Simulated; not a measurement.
Computed with DFT PBE, scalar-relativistic, plane waves, PAW. Settings: cutoff 420 eV, Γ-centred meshes spaced at most about 0.3 Å⁻¹, and about 0.25 Å⁻¹ or finer for metals (2π included), Gaussian smearing. No spin polarisation in the final relaxations.

Temperature and zero-point effects are left out. Lower structures may exist.

Question: Order these relaxed structures of Pd3S by energy, lowest first, with the energy over the lowest of them.
A.

Space group R-3m:H (No. 166). a = 5.485 Å, b = 5.485 Å, c = 7.102 Å, α = 90.00°, β = 90.00°, γ = 120.00°
```
atom  site  symmetry       x       y       z
  Pd    9e      .2/m  0.1667  0.3333  0.3333
   S    3a       -3m  0.0000  0.0000  0.0000
```

B.

Space group P6/mmm (No. 191). a = 4.682 Å, b = 4.682 Å, c = 4.377 Å, α = 90.00°, β = 90.00°, γ = 120.00°
```json
{"atom": "Pd", "site": "2d", "symmetry": "-6m2", "x": "0.3333", "y": "0.6667", "z": "0.5000"}
{"atom": "Pd", "site": "1b", "symmetry": "6/mmm", "x": "0.0000", "y": "0.0000", "z": "0.5000"}
{"atom": "S", "site": "1a", "symmetry": "6/mmm", "x": "0.0000", "y": "0.0000", "z": "0.0000"}
```

C.

Space group P6/mmm (No. 191). a = 5.274 Å, b = 5.274 Å, c = 2.717 Å, α = 90.00°, β = 90.00°, γ = 120.00°
| atom | site | symmetry | x | y | z |
| --- | --- | --- | --- | --- | --- |
| Pd | 3f | mmm | 0.5000 | 0.5000 | 0.0000 |
| S | 1a | 6/mmm | 0.0000 | 0.0000 | 0.0000 |

D.

Space group Cmcm (No. 63). a = 7.410 Å, b = 5.394 Å, c = 6.442 Å, α = 90.00°, β = 90.00°, γ = 90.00°
| atom | site | symmetry | x | y | z |
| --- | --- | --- | --- | --- | --- |
| Pd | 8g | ..m | 0.3055 | 0.8475 | 0.7500 |
| Pd | 4a | 2/m.. | 0.0000 | 0.0000 | 0.0000 |
| S | 4c | m2m | 0.5000 | 0.8073 | 0.2500 |

Answer: D (0 meV/atom), A (442 meV/atom), C (453 meV/atom), B (715 meV/atom). Forms: D Cmcm; A Pd and S ordered on fcc sites, R-3m; C P6/mmm; B P6/mmm. Counting Pd atoms around S (those within 1.25 times the shortest such distance or 1.15 times the sum of covalent radii): D has S 6; A has S 12; C has S 6; B has S 2.

For metals, differences of a few meV/atom aren't resolved. A magnetic state wasn't ruled out in cells without spin, among them P6/mmm at 20.8 Å³/atom. The Cmcm cell at 16.1 Å³/atom was relaxed from a Materials Project cell. Cells relaxed within their symmetry can be saddle points. Some candidate types were left out of the draw beforehand, so a known form may be missing.

Time and hardware: 4 of the runs behind this (PBE cell relaxation; inputs of 4 to 8 atoms) took 1.8 to 5.6 min of wall time each, on one thread of Intel Xeon Platinum 8259CL (Skylake/Cascade Lake). Launch command: `dft run input.yaml --threads 1 --pin off --max-ram 2560MiB --backend cpu --events-out ev --progress --plain --runs-dir out`. The hosts were shared with other jobs. The program was a development build.
